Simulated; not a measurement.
# How FeS₂ converges under different mixers and occupations

We look at FeS₂: a measured crystal structure (space group Pnnm), with 6 atoms per cell. Source: COD entry 1011013, which need not be the ambient phase.

```
Fe S
1.0
     4.43600    0.00000    0.00000
     0.00000    5.41400    0.00000
     0.00000    0.00000    3.38100
Fe S
2 4
Cartesian
  0.0000 0.0000 0.0000
  2.2180 2.7070 1.6905
  0.8872 2.0465 0.0000
  3.5488 3.3675 0.0000
  3.1052 0.6605 1.6905
  1.3308 4.7535 1.6905
```

Numbers behind element symbols give the atom's place in this list.

Method: DFT, PBE, PAW, plane waves, scalar-relativistic in a development build ahead of 0.2.0.

* Plane-wave cutoff: 420 eV
* k-point mesh: 5×4×7 (Γ-centred)
* Occupations: Gaussian smearing, 0.1 eV
* Spin: collinear, starting moments Fe1 4.00, Fe2 4.00 μB

The starting density is a sum of atomic densities. β is the mixing step of the charge; the magnetisation has a step of its own, which the program sets unless it is named.

Gaps of semilocal functionals run low against measured ones. Only one magnetic start was run, with no search, so the state need not be the lowest.

Command:
```sh
dft run input.yaml --threads 2 --pin off --max-ram 5120MiB --backend cpu --events-out ev --progress --plain --runs-dir out
```

Machine: 2 threads of Arm Neoverse V1, on a shared host.

Each row changes the named settings. The search for lower states is off throughout, and rows that name a mixer don't switch to direct minimisation unless they say so. “A, then B” is a new run with the settings A changed by B. Counts include iterations that the program adds to test a close or to solve more bands, and some failed runs stop two short of their limit.

```csv
settings,iteration limit,outcome,wall time (s),result against the default run
default SCF settings,default,converged in 17 iterations,15,reference
"linear mixing, β 0.4, Kerker",50,not converged after 50 iterations,40,stalls
"linear mixing, β 0.4, Kerker, then mixing history raised to 8",50,converged in 21 iterations,16,the same free energy
"linear mixing, β 0.4, Kerker, then a switch to direct minimisation allowed after 20 iterations, with a limit of 50",50,converged in 35 iterations,71,the same free energy
"linear mixing, β 0.4, Kerker, then preconditioner removed",50,not converged after 50 iterations,73,cycles
"linear mixing, β 0.4, Kerker, then β lowered to 0.1",50,not converged after 50 iterations,20,slow
density-residual threshold 1e-2 eV,default,converged in 16 iterations,12,"the same free energy, the program's other tests kept it going past the loose threshold"
cutoff 300 eV,50,converged in 17 iterations,7.1,"free energy shifted by +160 meV/atom, so these numbers say nothing of the material, forces change by up to 0.075 eV/Å, pressure 1.7 GPa against 0.2"
iteration limit 15,15,not converged after 15 iterations,9.5,cut off early
"iteration limit 15, then iteration limit raised to 200",200,converged in 17 iterations,11,the same free energy
"MSR1 mixing, preconditioner none",50,converged in 17 iterations,14,the same free energy
"Broyden, β 1.0, history 3, no preconditioner",50,converged in 20 iterations,18,the same free energy
"Methfessel–Paxton smearing, width 1.2 eV",50,converged in 15 iterations,12,"free energy shifted by +80.0 meV/atom, zero-width estimate shifted by +42.5 meV/atom, so these numbers say nothing of the material, forces change by up to 0.098 eV/Å, pressure -0.9 GPa against 0.2"
"Anderson, β 3.0, history 8",50,input refused,0.02,"invalid value for `scf.mixing.beta`: must be finite and in (0, 1]; got 3"
"Anderson, β 3.0, history 8, then β lowered to 0.75",50,converged in 18 iterations,15,the same free energy
iteration limit 12,12,not converged after 12 iterations,8.6,cut off early
"linear mixing, β 0.3, no preconditioner",50,not converged after 50 iterations,66,cycles
```

With the default settings (MSR1 mixing, preconditioner Kerker) the run converges, non-magnetic, a gap of 0.86 eV on the k-mesh. At the default threshold and band count the same state takes 17 iterations at best (“default SCF settings”) and 35 at worst (“linear mixing, β 0.4, Kerker, then a switch to direct minimisation allowed after 20 iterations, with a limit of 50”). 7 of 17 runs gave no result.
